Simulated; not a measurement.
# Ni (Fm-3m): a series of runs

The runs below take Ni through single point, equation of state, with PBE+D4+U.

Everything below comes from runs of the program. Logs are shortened: lines on timing, memory, paths and dates and some standing lists are left out, and cuts for length are marked.

## (1) The undisturbed crystal

Symmetry: Fm-3m, No. 225, cubic system. The conventional cell has a = 3.475 Å, b = 3.475 Å, c = 3.475 Å, α = 90.00°, β = 90.00°, γ = 90.00°. Ni (site symmetry m-3m) is surrounded by 12 Ni at 2.46 Å.

## (2) Single point, PBE+D4+U, collinear spin, ferromagnetic start, 8.68 Å³/atom (volume scaled by 0.88)

File input.yaml:

```yaml
crystal:
  lattice:
    - [0.0, 1.6310973596, 1.6310973596]
    - [1.6310973596, 0.0, 1.6310973596]
    - [1.6310973596, 1.6310973596, 0.0]
  atoms:
    - { symbol: Ni, position: [0.0, 0.0, 0.0], spin: 1.0 }
hamiltonian:
  xc: pbe
  pseudopotentials: { kind: paw }
  dispersion: d4
  hubbard:
    sites: [{ species: Ni, l: d, u_eff: 3.5 }]
    projectors: all-electron-ortho-atomic
    double_counting: fll
magnetization:
  spin_polarized: true
kpoints:
  mp_grid: { grid: [13, 13, 13] }
scf:
  occupations: { method: tetrahedron }
output:
  forces: true
  stress: true
```

Potentials or basis: built-in PAW.

Started as:

```
> dft run input.yaml --threads 1 --pin off --max-ram 2560MiB --backend cpu --events-out ev --progress --plain --runs-dir out
```

The program printed:

```text
Warning: output.forces, output.stress, relax.cell or npt_langevin: where a Kohn–Sham band that disperses or a degenerate level is filled in part under the method tetrahedron, the forces or the stress that this run publishes need not agree with its energy (scf.occupations.method in the input reference, under Limitations); prefer a smearing scheme for the forces or the stress
Warning: RAYON_NUM_THREADS=1 ignored (pool sized by the plan → 1); use --threads N
Ni: projections on atomic orbitals take those of the free atom [Ne] 3s2 3p6 3d8 4s2, of charge +0.00 (hamiltonian.pseudopotentials.projection_atoms); the dataset's partial waves leave at most 1.6e-6 of an orbital's norm unspanned inside its sphere
Engine: dft, aarch64-unknown-linux-gnu
Pseudopotentials: kind: paw
Pseudopotential: Ni, paw, valence charge 18, recommended cutoff 420 eV (normal), Ni.paw
Functional definition: PBE
  parameter kappa = 0.804
  parameter beta = 0.06672455060314922
  exchange = pbe_x(kappa = kappa, mu = beta*pi^2/3)
  correlation = pbe_c(beta = beta)
Crystal: 1 atoms, lattice volume = 8.679 Å³
Basis set: ecut = 420 eV, 169 PW (Γ), exchange–correlation on 32×32×32 points (8 copies of the dense FFT grid, shifted against one another)
Bands: 14, of which v1, the nominal top of the filled ones, is band 9 counted from 1 (8 counted from 0)
Symmetry: 48 space group operations
Space group: Fm-3m (ITA 225), of the structure as read, at distance tolerance 2.1e-5 Å
Magnetic group: BNS 225.116 (UNI 1618), of the structure as read, at distance tolerance 2.1e-5 Å
k-points: 84 of 2197
Non-local potential: Ni, projectors of the file, l = 0: 3, l = 1: 2, l = 2: 3, l = 3: 1
PAW form: soft (Blöchl's): semilocal exchange-correlation on the pseudo side does not see the compensation charge
PAW one-centre angular grid: Ni, 590 points (default); XC on 64 Gauss nodes
Initial density: superposition of atomic densities (chi_scale 0.1, normalization cell)
Starting moments: Σ|m| = 1 μB on 1 of 1 site
Initial wavefunctions: pseudopotential atomic-orbital guess
Functional: x = pbe(κ = 0.804, μ = 0.2195149727645171), c = pbe(β = 0.06672455060314922)
iter 1 solved again at ethr=1.84e-4 eV; its pass at ethr=3.10e-3 eV (dr2=3.31e-2 eV) is discarded
SCF iter   1: F=—  HF=-5837.975797 eV  |F-HF|=—  |Δ(HF+E_count)|=         —  Δρ=3.86e-2 (↑1.98e-2 ↓3.86e-2)  dr2=3.26e-2  dr2_m=5.04e-2  M=0.679 μB ∫|m|=0.738 μB  β_m=0.30  ethr=1.84e-4  ⟨swp⟩=1.0  Hψ=15291  notcnv=0
preconditioner: auto → none  [metal: no gap  n_scr=0 (ndim 8)  ℏωp=39.9 eV  f_vac=0.000]
SCF iter   2: F=—  HF=-5838.071420 eV  |F-HF|=—  |Δ(HF+E_count)|=   9.56e-2  Δρ=2.83e-2 (↑1.69e-2 ↓2.83e-2)  dr2=7.48e-3  dr2_m=3.46e-2  M=0.656 μB ∫|m|=0.727 μB  β_m=0.30  ethr=1.81e-4  ⟨swp⟩=2.7  Hψ=4043  notcnv=0
SCF iter   3: F=—  HF=-5838.130473 eV  |F-HF|=—  |Δ(HF+E_count)|=   5.91e-2  Δρ=2.30e-2 (↑1.41e-2 ↓2.30e-2)  dr2=4.15e-3  dr2_m=2.54e-2  M=0.633 μB ∫|m|=0.713 μB  β_m=0.30  ethr=4.16e-5  ⟨swp⟩=2.8  Hψ=4314  notcnv=0
SCF iter   4: F=—  HF=-5838.167516 eV  |F-HF|=—  |Δ(HF+E_count)|=   3.70e-2  Δρ=1.50e-2 (↑1.45e-2 ↓1.50e-2)  dr2=1.50e-4  dr2_m=1.73e-2  M=0.617 μB ∫|m|=0.704 μB  β_m=0.30  ethr=2.31e-5  ⟨swp⟩=3.3  Hψ=4891  notcnv=0  defer=4
SCF iter   5: F=—  HF=-5838.185483 eV  |F-HF|=—  |Δ(HF+E_count)|=   1.80e-2  Δρ=1.53e-2 (↑9.46e-3 ↓1.53e-2)  dr2=2.28e-3  dr2_m=1.18e-2  M=0.605 μB ∫|m|=0.697 μB  β_m=0.30  ethr=8.34e-7  ⟨swp⟩=3.1  Hψ=5702  notcnv=0  defer=35
SCF iter   6: F=—  HF=-5838.195967 eV  |F-HF|=—  |Δ(HF+E_count)|=   1.05e-2  Δρ=1.21e-2 (↑7.47e-3 ↓1.21e-2)  dr2=1.31e-3  dr2_m=7.41e-3  M=0.597 μB ∫|m|=0.693 μB  β_m=0.30  ethr=8.34e-7  ⟨swp⟩=2.9  Hψ=4693  notcnv=0  defer=46
SCF iter   7: F=—  HF=-5838.201726 eV  |F-HF|=—  |Δ(HF+E_count)|=   5.76e-3  Δρ=7.88e-3 (↑7.03e-3 ↓7.88e-3)  dr2=3.37e-5  dr2_m=4.41e-3  M=0.593 μB ∫|m|=0.691 μB  β_m=0.30  ethr=8.34e-7  ⟨swp⟩=3.0  Hψ=4833  notcnv=0  defer=47
SCF iter   8: F=—  HF=-5838.205085 eV  |F-HF|=—  |Δ(HF+E_count)|=   3.36e-3  Δρ=6.45e-3 (↑5.27e-3 ↓6.45e-3)  dr2=6.25e-5  dr2_m=2.71e-3  M=0.589 μB ∫|m|=0.689 μB  β_m=0.30  ethr=1.87e-7  ⟨swp⟩=3.0  Hψ=4408  notcnv=0  defer=47
Mixer restart at iter 8: flushing history
spin-set hold released at iteration 8 (site moments contracting): the magnetisation degrees of freedom join the quasi-Newton model from the next iteration; the mixer history was flushed
SCF iter   9: F=—  HF=-5838.207022 eV  |F-HF|=—  |Δ(HF+E_count)|=   1.94e-3  Δρ=4.72e-3 (↑4.33e-3 ↓4.72e-3)  dr2=1.30e-5  dr2_m=1.61e-3  M=0.587 μB ∫|m|=0.687 μB  β_m=0.65  ethr=1.87e-7  ⟨swp⟩=2.9  Hψ=4777  notcnv=0  defer=49
SCF iter  10: F=—  HF=-5838.209902 eV  |F-HF|=—  |Δ(HF+E_count)|=   2.88e-3  Δρ=3.40e-3 (↑2.28e-3 ↓3.40e-3)  dr2=1.40e-3  dr2_m=3.06e-5  M=0.578 μB ∫|m|=0.682 μB  β_m=0.48  ethr=7.22e-8  ⟨swp⟩=3.9  Hψ=6203  notcnv=0  defer=49
SCF iter  11: F=—  HF=-5838.209667 eV  |F-HF|=—  |Δ(HF+E_count)|=   2.36e-4  Δρ=5.45e-4 (↑2.27e-4 ↓5.45e-4)  dr2=9.33e-6  dr2_m=5.01e-6  M=0.580 μB ∫|m|=0.683 μB  β_m=0.66  ethr=7.22e-8  ⟨swp⟩=3.6  Hψ=6469  notcnv=0  defer=50
SCF iter  12: F=—  HF=-5838.209716 eV  |F-HF|=—  |Δ(HF+E_count)|=   4.91e-5  Δρ=2.40e-4 (↑4.95e-5 ↓2.40e-4)  dr2=1.16e-6  dr2_m=1.31e-6  M=0.580 μB ∫|m|=0.684 μB  β_m=0.83  ethr=5.18e-8  ⟨swp⟩=2.7  Hψ=4195  notcnv=0  defer=51
SCF iter  13: F=—  HF=-5838.209737 eV  |F-HF|=—  |Δ(HF+E_count)|=   2.17e-5  Δρ=1.13e-4 (↑2.42e-5 ↓1.13e-4)  dr2=3.49e-7  dr2_m=3.56e-7  M=0.581 μB ∫|m|=0.684 μB  β_m=0.91  ethr=6.43e-9  ⟨swp⟩=2.6  Hψ=4075  notcnv=0  defer=51
iter 14 met the thresholds in force, and the SCF goes on: an eigenvalue changes by 85.27 meV, over its tolerance of 10.00 meV (output.eigenvalues, Limitations)
SCF iter  14: F=-5838.209743 eV  HF=-5838.209743 eV  |F-HF|=1.97e-8  |Δ(HF+E_count)|=   5.31e-6  Δρ=1.64e-5 (↑1.64e-5 ↓6.39e-6)  dr2=2.06e-8  dr2_m=2.90e-9  M=0.581 μB ∫|m|=0.684 μB  β_m=0.96  ethr=5.56e-10  ⟨swp⟩=3.7  Hψ=10424  notcnv=0
iter 15 met the thresholds in force, and the SCF goes on: an eigenvalue changes by 85.27 meV, over its tolerance of 10.00 meV (output.eigenvalues, Limitations)
SCF iter  15: F=-5838.209744 eV  HF=-5838.209744 eV  |F-HF|=8.19e-11  |Δ(HF+E_count)|=   7.90e-7  Δρ=1.57e-6 (↑1.18e-6 ↓1.57e-6)  dr2=6.76e-12  dr2_m=1.49e-10  M=0.581 μB ∫|m|=0.684 μB  β_m=0.98  ethr=1.14e-10  ⟨swp⟩=2.3  Hψ=8345  notcnv=0
SCF iter  16: F=-5838.209744 eV  HF=-5838.209744 eV  |F-HF|=0.00e0  |Δ(HF+E_count)|=   1.39e-8  Δρ=1.10e-7 (↑7.05e-8 ↓1.10e-7)  dr2=6.55e-14  dr2_m=6.39e-13  M=0.581 μB ∫|m|=0.684 μB  ethr=1.00e-12  ⟨swp⟩=1.0  Hψ=7215  notcnv=0
SCF 1 converged in 16 iterations: F = -5838.209744 eV  dr2 = 6.55e-14
this state was not tested for a lower state beside it, because cold or Methfessel-Paxton smearing, or corrected tetrahedra, fill the levels in a way that the test cannot read (fill_not_monotonic; see scf.lower_state_search)
SCF converged after 16 iterations
an eigenvalue changed by more than its tolerance at an iteration that met the thresholds in force, so the SCF went on 2 times: the last check found none over its tolerance
Magnetization: 0.5809 μB (9.2905 up, 8.7095 down)
Absolute magnetization: 0.6851 μB (∫|ρ↑−ρ↓|, with the PAW one-centre terms)
Spin contamination: 0.0123 ħ² per cell (⟨S²⟩ above its minimum at these occupations)
Per-site moments (μB) at R_I (Å): [(0.6249067260698515, 0.9515220030926219)]
Free energy (F): -5838.209744 eV
Harris-Foulkes:  -5838.209744 eV  (|F-HF|=0.00e0)
Internal energy: -5838.209652 eV  (E = F + TS)
E sigma→0 (E₀):  -5838.209744 eV
Entropy (-TS):   -0.000091 eV (-0.091 meV/atom)
Fermi energy:    23.395864 eV
--- Per-component energies (eV) ---
  E_band       = -195.596849
  E_kinetic    = 289.151318
  E_local      = -3070.206561  (includes V_loc(G=0)·N_el)
  E_nonlocal   = 639.581807
  E_hartree    = 1299.884077
  E_xc         = -86.918527
  E_vxc        = -112.234837  (∫ρ·V_xc dr)
  E_hubbard    = 1.564570  (on-site DFT+U / exact-exchange correction)
  E_vhub       = -12.479270  (the Hubbard potential's part of the band-sum identity)
  E_paw        = -1632.147611  (= ΣΔE_a)
  E_vpaw       = -529.177947  (= ΣTr[D̂ρ^β])
  E_aug_tail   = 0.000468  (compensation charges beyond the density's cutoff)
  E_ewald      = -3278.560554
  E_disp       = -0.558639  (pairwise vdW)
  E_smearing   = -0.000091  (= −TS)
  E_closure    = -0.000000  (closes the sum)
  Σ components = -5838.209744   (vs F -5838.209744, Δ=0.00e0)
--- Forces (eV/Å), atoms counted from 1 ---
  atom   1  Ni     0.00000000     0.00000000     0.00000000
  max |Σ_I F_I| component: 3.18e-32 eV/Å
--- Stress (GPa, compression-positive) ---
       67.084023      -0.000000      -0.000000
       -0.000000      67.084023       0.000000
       -0.000000       0.000000      67.084023
  P = ⅓ Tr σ = 67.0840 GPa (670.840 kbar)
--- Band table (eV; the first three rows and the last of 168) ---
  k-point 0 ↑: bands = ["-79.6342", "-39.7613", "-39.7613", "-39.7613", "13.2114", "19.6241", "19.6241", "19.6241", "21.3313", "21.3313", "49.2674", "55.0650", "55.0650", "55.0650"]
  k-point 1 ↑: bands = ["-79.6289", "-39.7907", "-39.7653", "-39.7653", "13.4857", "19.5352", "19.6967", "19.6967", "21.2981", "21.2981", "48.7917", "52.4083", "54.6809", "54.6809"]
  k-point 2 ↑: bands = ["-79.6146", "-39.8718", "-39.7763", "-39.7763", "14.2659", "19.3317", "19.8589", "19.8589", "21.2539", "21.2539", "46.0029", "50.6467", "54.0106", "54.0106"]
  k-point 83 ↓: bands = ["-78.7053", "-39.3334", "-39.2899", "-39.1599", "18.0358", "19.6966", "20.1402", "21.8361", "23.9916", "31.9532", "34.2484", "36.5004", "38.3411", "56.8167"]
Occupation matrices written to <dir>
```

Run time: 5.4 s. Hardware: 1 thread of Arm Neoverse V1, shared host; peak memory 0.28 GiB.

What came out:

```yaml
Free_energy: -5838.2097 eV
Pressure: 67.1 GPa
Band_gap_on_the_k_mesh: none (metal or under the smearing width)
Net_moment: 0.58 μB per cell
Absolute_moment: 0.69 μB per cell
Site_moments: Ni +0.62 μB
```

Caveat: the magnetic or orbital state may not be the lowest; pairwise dispersion overbinds metals, which lowers pressure and volume; the U is typed as a test and isn't derived for this compound; with tetrahedron occupations forces and stress needn't match the slope of the energy.

## (3) Single point, PBE+D4+U, collinear spin, ferromagnetic start, 8.86 Å³/atom (volume scaled by 0.88)

Changes to input.yaml since step 2:

```diff
@@ -2,5 +2,5 @@
   lattice:
-    - [0.0, 1.6310973596, 1.6310973596]
-    - [1.6310973596, 0.0, 1.6310973596]
-    - [1.6310973596, 1.6310973596, 0.0]
+    - [0.0, 1.6425843391, 1.6425843391]
+    - [1.6425843391, 0.0, 1.6425843391]
+    - [1.6425843391, 1.6425843391, 0.0]
   atoms:
```

Potentials or basis: built-in PAW.

Started as:

```
> dft run input.yaml --threads 1 --pin off --max-ram 2560MiB --backend cpu --events-out ev --progress --plain --runs-dir out
```

It took 5.3 s on 1 thread of Arm Neoverse V1, shared host; peak memory 0.28 GiB.

The run converged. Its results:

```
Free energy            : -5838.2814 eV
Pressure               : 57.0 GPa
Band gap on the k mesh : none (metal or under the smearing width)
Net moment             : 0.59 μB per cell
Absolute moment        : 0.70 μB per cell
Site moments           : Ni +0.63 μB
```

Caveat: the magnetic or orbital state may not be the lowest; pairwise dispersion overbinds metals, which lowers pressure and volume; the U is typed as a test and isn't derived for this compound; with tetrahedron occupations forces and stress needn't match the slope of the energy.

## (4) Single point, PBE+D4+U, collinear spin, ferromagnetic start, 9.05 Å³/atom (volume scaled by 0.88)

Changes to input.yaml since step 3:

```diff
@@ -2,5 +2,5 @@
   lattice:
-    - [0.0, 1.6425843391, 1.6425843391]
-    - [1.6425843391, 0.0, 1.6425843391]
-    - [1.6425843391, 1.6425843391, 0.0]
+    - [0.0, 1.653912865, 1.653912865]
+    - [1.653912865, 0.0, 1.653912865]
+    - [1.653912865, 1.653912865, 0.0]
   atoms:
```

Started as:

```
> dft run input.yaml --threads 1 --pin off --max-ram 2560MiB --backend cpu --events-out ev --progress --plain --runs-dir out
```

Wall time 5.4 s (1 thread of Arm Neoverse V1, shared host); peak memory 0.28 GiB.

The run converged. Its results:

- Free energy: -5838.3419 eV
- Pressure: 48.0 GPa
- Band gap on the k mesh: none (metal or under the smearing width)
- Net moment: 0.60 μB per cell
- Absolute moment: 0.71 μB per cell
- Site moments: Ni +0.64 μB

Caveat: the magnetic or orbital state may not be the lowest; pairwise dispersion overbinds metals, which lowers pressure and volume; the U is typed as a test and isn't derived for this compound; with tetrahedron occupations forces and stress needn't match the slope of the energy.

## (5) Single point, PBE+D4+U, collinear spin, ferromagnetic start, 9.23 Å³/atom (volume scaled by 0.88)

Changes to input.yaml since step 4:

```diff
@@ -2,5 +2,5 @@
   lattice:
-    - [0.0, 1.653912865, 1.653912865]
-    - [1.653912865, 0.0, 1.653912865]
-    - [1.653912865, 1.653912865, 0.0]
+    - [0.0, 1.6650882909, 1.6650882909]
+    - [1.6650882909, 0.0, 1.6650882909]
+    - [1.6650882909, 1.6650882909, 0.0]
   atoms:
```

Started as:

```
> dft run input.yaml --threads 1 --pin off --max-ram 2560MiB --backend cpu --events-out ev --progress --plain --runs-dir out
```

Run time: 5.2 s. Hardware: 1 thread of Arm Neoverse V1, shared host; peak memory 0.28 GiB.

It converged, with:

| Quantity | Value |
| --- | --- |
| Free energy | -5838.3926 eV |
| Pressure | 39.8 GPa |
| Band gap on the k mesh | none (metal or under the smearing width) |
| Net moment | 0.60 μB per cell |
| Absolute moment | 0.72 μB per cell |
| Site moments | Ni +0.65 μB |

Caveat: the magnetic or orbital state may not be the lowest; pairwise dispersion overbinds metals, which lowers pressure and volume; the U is typed as a test and isn't derived for this compound; with tetrahedron occupations forces and stress needn't match the slope of the energy.

## (6) Single point, PBE+D4+U, collinear spin, ferromagnetic start, 9.42 Å³/atom (volume scaled by 0.88)

Changes to input.yaml since step 5:

```diff
@@ -2,5 +2,5 @@
   lattice:
-    - [0.0, 1.6650882909, 1.6650882909]
-    - [1.6650882909, 0.0, 1.6650882909]
-    - [1.6650882909, 1.6650882909, 0.0]
+    - [0.0, 1.676115687, 1.676115687]
+    - [1.676115687, 0.0, 1.676115687]
+    - [1.676115687, 1.676115687, 0.0]
   atoms:
```

Potentials or basis: built-in PAW.

Started as:

```
> dft run input.yaml --threads 1 --pin off --max-ram 2560MiB --backend cpu --events-out ev --progress --plain --runs-dir out
```

Run time: 5.3 s. Hardware: 1 thread of Arm Neoverse V1, shared host; peak memory 0.28 GiB.

The run converged. Its results:

```yaml
Free_energy: -5838.4344 eV
Pressure: 32.5 GPa
Band_gap_on_the_k_mesh: none (metal or under the smearing width)
Net_moment: 0.61 μB per cell
Absolute_moment: 0.73 μB per cell
Site_moments: Ni +0.66 μB
```

Caveat: the magnetic or orbital state may not be the lowest; pairwise dispersion overbinds metals, which lowers pressure and volume; the U is typed as a test and isn't derived for this compound; with tetrahedron occupations forces and stress needn't match the slope of the energy.

## (7) Single point, PBE+D4+U, collinear spin, ferromagnetic start, 9.60 Å³/atom (volume scaled by 0.88)

Changes to input.yaml since step 6:

```diff
@@ -2,5 +2,5 @@
   lattice:
-    - [0.0, 1.676115687, 1.676115687]
-    - [1.676115687, 0.0, 1.676115687]
-    - [1.676115687, 1.676115687, 0.0]
+    - [0.0, 1.6869998601, 1.6869998601]
+    - [1.6869998601, 0.0, 1.6869998601]
+    - [1.6869998601, 1.6869998601, 0.0]
   atoms:
@@ -24 +24,5 @@
   stress: true
+  write_density: true
+  write_potential: true
+  elf: true
+  volumetric_format: npy
```

Started as:

```
> dft run input.yaml --threads 1 --pin off --max-ram 2560MiB --backend cpu --events-out ev --progress --plain --runs-dir out
```

Wall time 5.5 s (1 thread of Arm Neoverse V1, shared host); peak memory 0.28 GiB.

Results (log left out):

```
Free energy            : -5838.4682 eV
Pressure               : 25.9 GPa
Band gap on the k mesh : none (metal or under the smearing width)
Net moment             : 0.62 μB per cell
Absolute moment        : 0.74 μB per cell
Site moments           : Ni +0.67 μB
```

Caveat: the magnetic or orbital state may not be the lowest; pairwise dispersion overbinds metals, which lowers pressure and volume; the U is typed as a test and isn't derived for this compound; with tetrahedron occupations forces and stress needn't match the slope of the energy.

## (8) Single point, PBE+D4+U, collinear spin, ferromagnetic start, 9.79 Å³/atom (volume scaled by 0.88)

Changes to input.yaml since step 7:

```diff
@@ -2,5 +2,5 @@
   lattice:
-    - [0.0, 1.6869998601, 1.6869998601]
-    - [1.6869998601, 0.0, 1.6869998601]
-    - [1.6869998601, 1.6869998601, 0.0]
+    - [0.0, 1.6977453719, 1.6977453719]
+    - [1.6977453719, 0.0, 1.6977453719]
+    - [1.6977453719, 1.6977453719, 0.0]
   atoms:
@@ -24,5 +24 @@
   stress: true
-  write_density: true
-  write_potential: true
-  elf: true
-  volumetric_format: npy
```

Started as:

```
> dft run input.yaml --threads 1 --pin off --max-ram 2560MiB --backend cpu --events-out ev --progress --plain --runs-dir out
```

Wall time 5.4 s (1 thread of Arm Neoverse V1, shared host); peak memory 0.28 GiB.

The run converged. Its results:

| Property | Result |
| --- | --- |
| Free energy | -5838.4947 eV |
| Pressure | 20.0 GPa |
| Band gap on the k mesh | none (metal or under the smearing width) |
| Net moment | 0.63 μB per cell |
| Absolute moment | 0.75 μB per cell |
| Site moments | Ni +0.68 μB |

Caveat: the magnetic or orbital state may not be the lowest; pairwise dispersion overbinds metals, which lowers pressure and volume; the U is typed as a test and isn't derived for this compound; with tetrahedron occupations forces and stress needn't match the slope of the energy.

## (9) Equation of state, PBE+D4+U, collinear spin, ferromagnetic start (volume scaled by 0.88)

Potentials or basis: built-in PAW.

No new run: the results of the series are fitted here.

Results:

| Property | Result |
| --- | --- |
| Equilibrium volume | 10.61 Å³/atom (rough: see the caveat) |
| Bulk modulus | 205 GPa (rough) |

Energy against volume, from the lowest point:
```
volume (Å³/atom)  energy (meV/atom)
           8.679             284.99
           8.864             213.38
           9.048             152.79
           9.233             102.11
           9.418              60.32
           9.602              26.56
           9.787               0.00
```

Caveat: the magnetic or orbital state may not be the lowest; the minimum lies near or beyond the end of the volumes run; the U is typed as a test and isn't derived for this compound. The state reached can hang on the start; a lower one may exist.
